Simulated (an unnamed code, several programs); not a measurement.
A 7-atom cell of Ca₄As₂O (I4/mmm) from a materials database, relaxed with r2SCAN in the unnamed code (plane waves, PAW): space group I4/mmm (No. 139), tetragonal; conventional cell a = 4.534 Å, c = 15.391 Å, 22.60 Å³ an atom. Ca has 1 O at 2.64 Å and 5 As at 2.95–3.25 Å; Ca has 2 O at 2.27 Å and 4 As at 3.10 Å; As has 9 Ca at 2.95–3.25 Å; O has 6 Ca at 2.27–2.64 Å. The cell was then scaled with its shape and fractional coordinates held, which makes it stiffer than a relaxed compression. No spin polarisation and no zero-point or thermal motion.

| V (Å³/atom) | E (meV/atom) |
| --- | --- |
| 21.244 | 17.76 |
| 21.922 | 4.21 |
| 22.600 | 0.00 |
| 23.956 | 14.41 |

Task: Pass a cubic E = c₀ + c₁u + c₂u² + c₃u³, with u = V − 22.430 Å³, through these points.

Result: c₀ = 0.25, c₁ = -2.994, c₂ = 9.102, c₃ = -0.6939 (meV and Å³).

Task: Where is the minimum, and what bulk modulus follows?

Result: dE/du = 0 at u = +0.168, so V₀ = 22.60 Å³. B = V₀ d²E/dV² = 22.60 × (2c₂ + 6c₃u) = 22.60 × 17.505 = 396 meV/Å³, and 1 meV/Å³ is 0.16022 GPa: 63 GPa. A third-order Birch-Murnaghan fit to all five points gives 22.60 Å³ and 63 GPa.

Task: Predict the energy and the pressure at the withheld volume, 23.278 Å³.

Result: With u = +0.848: E ≈ 3.83 meV and P = −dE/dV ≈ -1.75 GPa. The run gives 3.78 meV and, from its stress, -1.74 GPa.

Time and hardware: 5 of the runs behind this (r2SCAN single point; inputs of 7 atoms) took 14 to 17 s of wall time each (median 16 s), on 2 threads of Arm Neoverse V1. Launch command: `dft run input.yaml --threads 2 --pin off --max-ram 3686MiB --backend cpu --events-out ev --progress --plain --runs-dir out`. The hosts were shared, so the times are rough. The unnamed code was a development build.
